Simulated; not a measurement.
**WN: how the settings move a single-point run**

Aim: see which settings change the result for WN, by how much, and at what cost.

Computed with an electronic-structure code (reference: DFT, PBEsol, PAW with the program's default frozen-core files, scalar-relativistic, unless a step's input says otherwise).

1 further run of the same task is left out (set aside as unsound or not needed).

### 1 Starting point

It takes space group P-6m2 (No. 187, hexagonal). Conventional cell: a = 2.890 Å, b = 2.890 Å, c = 2.830 Å, α = 90.00°, β = 90.00°, γ = 120.00°. Around W (site symmetry -6m2) lie 6 N at 2.19 Å. Around N (site symmetry -6m2) lie 6 W at 2.19 Å.

As a file:

```cif
data_structure
_symmetry_space_group_name_H-M 'P-6m2'
_symmetry_Int_Tables_number 187
_cell_length_a 2.8900
_cell_length_b 2.8900
_cell_length_c 2.8300
_cell_angle_alpha 90.000
_cell_angle_beta 90.000
_cell_angle_gamma 120.000
_cell_volume 20.47
loop_
_atom_site_label
_atom_site_type_symbol
_atom_site_symmetry_multiplicity
_atom_site_Wyckoff_symbol
_atom_site_fract_x
_atom_site_fract_y
_atom_site_fract_z
_atom_site_occupancy
W1 W 1 b 0.00000 0.00000 0.50000 1
N1 N 1 e 0.66667 0.33333 0.00000 1
```

### 2 The reference run

File input.yaml:

```yaml
crystal:
  lattice:
    - [2.8899985204, 0.0, 0.0]
    - [-1.4449992602, 2.5028121356, 0.0]
    - [0.0, 0.0, 2.83]
  atoms:
    - { symbol: W, position: [0.3333333333, 0.6666666667, 0.5] }
    - { symbol: "N", position: [0.0, 0.0, 0.0] }
kpoints:
  mp_grid: { grid: [16, 16, 14] }
  band_path:
    path:
      - [0.0, 0.0, 0.0]
      - [0.5, 0.0, 0.0]
      - [0.3333333333, 0.3333333333, 0.0]
      - [0.0, 0.0, 0.0]
      - [0.0, 0.0, 0.5]
      - [0.5, 0.0, 0.5]
      - [0.3333333333, 0.3333333333, 0.5]
      - [0.0, 0.0, 0.5]
      - [0.5, 0.0, 0.5]
    npoints: 5
scf:
  occupations: { method: fermi_dirac, width: 0.03 }
hamiltonian:
  xc: pbesol
  pseudopotentials: { kind: paw }
output:
  forces: true
  stress: true
  eigenvalues: true
  efg: { contact_densities: true }
```

Command:

```bash
> dft run input.yaml --threads 1 --pin off --max-ram 2048MiB --backend cpu --events-out ev --progress --plain --runs-dir out
```

### 3 Changing settings: dr2_threshold 1.0e-11

input.yaml: that of step 2 with these lines changed.

```diff
@@ -24,2 +24,3 @@
   occupations: { method: fermi_dirac, width: 0.03 }
+  convergence: { dr2_threshold: 1.0e-11 }
 hamiltonian:
@@ -32 +33,5 @@
   efg: { contact_densities: true }
+  write_density: true
+  write_potential: true
+  elf: true
+  volumetric_format: npy
```

Before running it: what results should come out? Wanted: for each run, ending; energy change; pressure; gap; force.

As calculated:

| run | ending | energy change | pressure (GPa) | gap (eV) | force (eV/Å) | cycles | time |
| --- | --- | --- | --- | --- | --- | --- | --- |
| reference | converged | 0 | -5.7 | 0.00 | 0.00 | 6 | 7 s |
| 1: dr2_threshold 1.0e-11 | converged | 0.0 meV/atom | -5.7 | 0.00 | 0.00 | 8 | 7.8 s |

Times don't compare one to one where runs were asked for different outputs or read a saved state (see the inputs); cycles may leave out searches for a lower state.

Residual by cycle in the longest SCF loop of each run; runs are numbered as in the table. The quantity is the density residual dr2, in eV.

| cycle | reference | run 1 |
| --- | --- | --- |
| 1 | 0.155 | 0.155 |
| 2 | 0.0724 | 0.0724 |
| 3 | 3.3e-4 | 3.3e-4 |
| 4 | 2.6e-5 | 2.6e-5 |
| 5 | 7.8e-8 | 7.8e-8 |
| 6 | 3.5e-9 | 3.5e-9 |
| 7 | - | 1.9e-10 |
| 8 | - | 1.8e-12 |

**Reading.** Same state: the changed convergence setting leaves the energy within 0.5 meV/atom. The reference leaves spin out although W can carry a moment, so its state need not be the lowest.

Run times: of two timed runs behind this (inputs of 2 atoms), the shorter needed 7 s of wall time and the longer 7.8 s, on one thread (processor not recorded). The program was a development build.
